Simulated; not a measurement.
**Equation of state of ZrPbO3 under PBEsol**

```
CELL_PARAMETERS angstrom
4.20893 0.00000 0.00000
0.00000 4.20893 0.00000
0.00000 0.00000 4.20893
ATOMIC_POSITIONS crystal
Pb 0.50000 0.50000 0.50000
Zr 0.00000 0.00000 0.00000
O 0.00000 0.50000 0.00000
O 0.00000 0.00000 0.50000
O 0.50000 0.00000 0.00000
```

The cell is a database's computed one, not the measured one.

The cell was scaled at fixed shape and fractions and run with an electronic-structure code, all-electron LAPW, scalar-relativistic; PBEsol, k mesh 6 × 6 × 6 on the cell of 5 atoms, fermi-dirac occupations of 0.05 eV, no spin polarisation, no spin-orbit coupling. Energies are those that the program minimises, any entropy of the smearing included.

| V (Å³/atom) | energy over the lowest row (meV/atom) |
| --- | --- |
| 14.0176 | 0.82 |
| 14.3159 | 0.00 |
| 14.6141 | 5.53 |
| 14.9123 | 16.73 |
| 15.2106 | ? |
| 15.5088 | 53.77 |
| 15.8071 | 78.58 |

**Question.** Fit the third-order Birch-Murnaghan form, give V0, B0 and B′, and predict the energy left open.

**Answer.** With y = (V0/V)^(2/3), E = E0 + (9 V0 B0/16) [(y - 1)³ B′ + (y - 1)² (6 - 4y)]. Least squares through the rows shown give V0 = 14.2020 Å³/atom, E0 = -0.48 meV, B0 = 169.6 GPa (1 eV/Å³ = 160.218 GPa) and B′ = 4.44, with a largest miss of 0.00 meV. At V = 15.2106 the form with these constants gives 33.00 meV; the run gave 32.99 meV an atom.

The minimum lies well below the volume of the database cell, which probably comes from a functional that binds less tightly. PBEsol's weaker gradient enhancement of exchange generally shortens bonds in dense solids. The stiffness fits a framework of corner-sharing ZrO6 octahedra, held by ionic attraction and by mixing of O 2p with empty Zr 4d states. With the fractions fixed in the cubic cell, every volume change must alter the Zr–O lengths directly, since the octahedra cannot tilt. The positive B′ reflects short-range repulsion that steepens on compression, while the bonds soften on expansion.

The omitted energy is recovered almost exactly, but it is an interpolation and tests the smoothness of the curve rather than the accuracy of the functional. Only one row lies on the compressed side of the minimum, so behaviour under strong pressure is an extrapolation. PbZrO3 is antiferroelectric at low temperature, with tilted octahedra and off-centre Pb, so 169.6 GPa describes the constrained cubic structure and probably overstates the stiffness of a crystal free to tilt.

Timing: the PBEsol equation of state behind this (5 atoms in its input) took 76 s of wall time on 4 threads of Arm Neoverse V1. The host was shared, and the program was a development build.
